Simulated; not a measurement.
## Ag3SI: the relaxed cell by functional

The starting cell is an entry of the Crystallography Open Database (1981):

```xyz
5
Lattice="4.8900 0.0000 0.0000 0.0000 4.8900 0.0000 0.0000 0.0000 4.8900" Properties=species:S:1:pos:R:3 pbc="T T T"
Ag    2.4450    2.4450    0.0000
Ag    0.0000    2.4450    2.4450
Ag    2.4450    0.0000    2.4450
S     2.4450    2.4450    2.4450
I     0.0000    0.0000    0.0000
```

Atoms and cell were relaxed at zero pressure with plane-wave PAW DFT (one set of PAW datasets, made under PBE, for all functionals; 420 eV; 6×6×6 Γ-centred mesh, fermi-dirac occupations of width 0.020 eV; no spin polarisation, no spin-orbit coupling, no dispersion correction), keeping the symmetry (Pm-3m, No. 221).

Task: What cells and energies do LDA, PBEsol, PBE give?

Result: The relaxed conventional cells:

```
functional  a (Å)  volume (Å³/atom)  formation energy (eV/atom)
       LDA  4.802             22.15                       0.056
    PBEsol  4.869             23.09                       0.012
       PBE  4.994             24.91                      -0.042
 the entry  4.890             23.39                           –
```

LDA gives the smallest volume and PBE the largest, 12.4 % more, the usual order, since LDA overbinds and PBE's gradient terms loosen the lattice. Against the entry's volume: LDA -5.3 %, PBEsol -1.3 %, PBE +6.5 %; PBEsol comes nearest. The formation energies span 0.10 eV an atom, lowest under PBE.

Caveats: each relaxation keeps the start's symmetry, so a distorted cell may lie lower; computed cells are at 0 K with fixed nuclei, while the entry holds thermal expansion, often some tenths of a per cent in volume and more in soft crystals; no spin-orbit coupling, which moves formation energies of heavy elements; formation energies are at zero smearing against the elements' usual phases under the same functional, gases as free molecules, uncorrected.

Cost: 4 timed runs behind this (inputs of 5 atoms) took 16 to 31 s of wall time each, on 2 threads of Arm Neoverse V1. Launch command: `dft run input.yaml --threads 2 --pin off --max-ram 5632MiB --backend cpu --events-out ev --progress --plain --runs-dir out`. The hosts were shared with other jobs. The program was a development build.
